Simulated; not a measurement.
YC2:

```xyz
3
Lattice="-1.8385 1.8385 3.0941 1.8385 -1.8385 3.0941 1.8385 1.8385 -3.0941" Properties=species:S:1:pos:R:3 pbc="T T T"
Y     0.0000    0.0000    0.0000
C     0.0000    0.0000    3.7432
C     0.0000    0.0000    2.4450
```

Base run:

```yaml
Program: an electronic-structure code
Functional: PBEsol
Potentials_or_basis: built-in PAW
Cutoff: 420 eV
Density_cutoff: 1680 eV
k_mesh: 10 × 10 × 10
Occupations: fermi-dirac, width 0.05 eV
Spin: no spin polarisation
Hubbard_terms: Y d U = 4 eV
```

Its results: band gap on the k mesh none (metal or under the smearing width); pressure 1.0 GPa; largest force 0.402 eV/Å.

Question: The run is repeated on the same cell with these changes: hubbard terms from Y d U = 4 eV to Y d U = 5 eV. What comes out?

Answer: Band gap on the k mesh none (metal or under the smearing width); pressure 2.2 GPa; largest force 0.427 eV/Å.

Caveats: U without spin polarisation on a metal has little footing; the PAW data sets come from PBE, with cores solved anew for the run's functional, which leaves a small shift of forces and pressure; the U is typed as a test and isn't derived for this compound; the density of states is complete only up to the lowest level of the last band computed.

Not every run made on this cell is shown here.

Timing: of two timed runs behind this (inputs of 3 atoms), the shorter took 6.6 s of wall time and the longer 6.7 s, on 2 threads of Arm Neoverse V2. Launch command: `dft run input.yaml --threads 2 --pin off --max-ram 5632MiB --backend cpu --events-out ev --progress --plain --runs-dir out`. The hosts were shared, so the times are rough. The program was a development build.
